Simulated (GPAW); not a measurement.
A run of GPAW 26.7.0 is set up as follows.

run.py

```python
from ase import Atoms
from ase.filters import FrechetCellFilter
from ase.io import write
from ase.optimize import BFGS
from gpaw import GPAW, PW, setup_paths

setup_paths.insert(0, '.')

atoms = Atoms(['In', 'In'],
              cell=[[3.335484782, 0.0, 0.0],
                    [-1.667742391, 2.8886145552, 0.0],
                    [0.0, 0.0, 5.50914292]],
              scaled_positions=[[0.6666666667, 0.3333333333, 0.75],
                                [0.3333333333, 0.6666666667, 0.25]],
              pbc=True)

calc = GPAW(mode=PW(600),
            xc='PBEsol',
            kpts={'size': (7, 7, 4), 'gamma': True},
            occupations={'name': 'fermi-dirac', 'width': 0.05},
            nbands=23,
            convergence={'density': 1e-05, 'forces': 0.0001},
            maxiter=150,
            txt='gpaw.txt')
atoms.calc = calc
opt = BFGS(FrechetCellFilter(atoms), trajectory='relax.traj', logfile='-')
done = opt.run(fmax=0.02, steps=60)
calc.write('gs.gpw')
write('result.traj', atoms)
print('Converged:', done)
print('Cell:', atoms.cell.cellpar().round(4))
print('Volume:', round(atoms.get_volume(), 4))
print(atoms.get_scaled_positions().round(5))
```

Potentials or basis: PAW data sets generated in the run's folder for this functional, pw.

Command:

```console
$ gpaw-setup -f PBEsol In
$ OMP_NUM_THREADS=1 python run.py
```

Problem. Predict the relaxed cell.

Solution. a = 3.290 Å, b = 3.290 Å, c = 5.385 Å, α = 90.00°, β = 90.00°, γ = 120.00°.

Problem. What does it give for the relaxed volume?

Solution. 25.23 Å³/atom.

Problem. Estimate the band gap on the k mesh.

Solution. None (metal or under the smearing width).

Final structure:
```
In
1.0
     3.28962    0.00000    0.00000
    -1.64481    2.84890    0.00000
     0.00000    0.00000    5.38453
In
2
Direct
  0.66667 0.33333 0.75000
  0.33333 0.66667 0.25000
```

Caveat: the real-space grid changes only in steps as the cell moves.

Run time: the PBEsol cell relaxation behind this (2 atoms in its input) took 61 s of wall time on one thread of Arm Neoverse V1. The host was shared with other jobs.
